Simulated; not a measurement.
Set up this calculation, as the native input.

```yaml
Task: elastic constants
Functional: PBEsol
Potentials_or_basis: built-in PAW
Cutoff: "420 eV (not typed: the program's choice for these potentials)"
k_mesh: 6 × 6 × 3
Occupations: fixed
Spin: no spin polarisation
Atoms_under_strain: clamped
```

Crystal: GaAs.

```
CELL_PARAMETERS angstrom
3.99359 0.00000 0.00000
-1.99680 3.45855 0.00000
0.00000 0.00000 6.58611
ATOMIC_POSITIONS crystal
As 0.66667 0.33333 0.87402
As 0.33333 0.66667 0.37402
Ga 0.66667 0.33333 0.49998
Ga 0.33333 0.66667 0.99998
```

Measurements of this composition are mostly on another form, of space group No. 216.

One way to write it, as run:

input.yaml

```yaml
crystal:
  lattice:
    - [3.9935904432, 0.0, 0.0]
    - [-1.9967952216, 3.4585507761, 0.0]
    - [0.0, 0.0, 6.58610919]
  atoms:
    - { symbol: As, position: [0.6666666667, 0.3333333333, 0.8740159] }
    - { symbol: As, position: [0.3333333333, 0.6666666667, 0.3740159] }
    - { symbol: Ga, position: [0.6666666667, 0.3333333333, 0.4999841] }
    - { symbol: Ga, position: [0.3333333333, 0.6666666667, 0.9999841] }
hamiltonian:
  xc: pbesol
  pseudopotentials: { kind: paw }
kpoints:
  mp_grid: { grid: [6, 6, 3] }
scf:
  occupations: { method: fixed }
output:
  forces: true
  stress: true
elastic:
  mode: clamped_ion
  stencil: two_point
```

Potentials or basis: built-in PAW.

Command:

```sh
$ dft run input.yaml --threads 2 --pin off --max-ram 5632MiB --backend cpu --events-out ev --progress --plain --runs-dir out
```

Results of the run:

```json
{
 "Pressure": "-0.3 GPa",
 "Largest force": "0.010 eV/Å",
 "Band gap on the k mesh": "0.40 eV, direct",
 "Voigt bulk modulus": "68 GPa"
}
```

Caveat: odd divisions of the mesh miss points on the zone boundary, where band edges often lie, so the gap on the mesh can be too wide; the PAW data sets come from PBE, with cores solved anew for the run's functional, which leaves a small shift of forces and pressure.

Wall time 46 s on 2 threads of Intel(R) Xeon(R) Processor @ 2.50GHz (Skylake/Cascade Lake), on a shared host, peak memory 0.42 GiB.
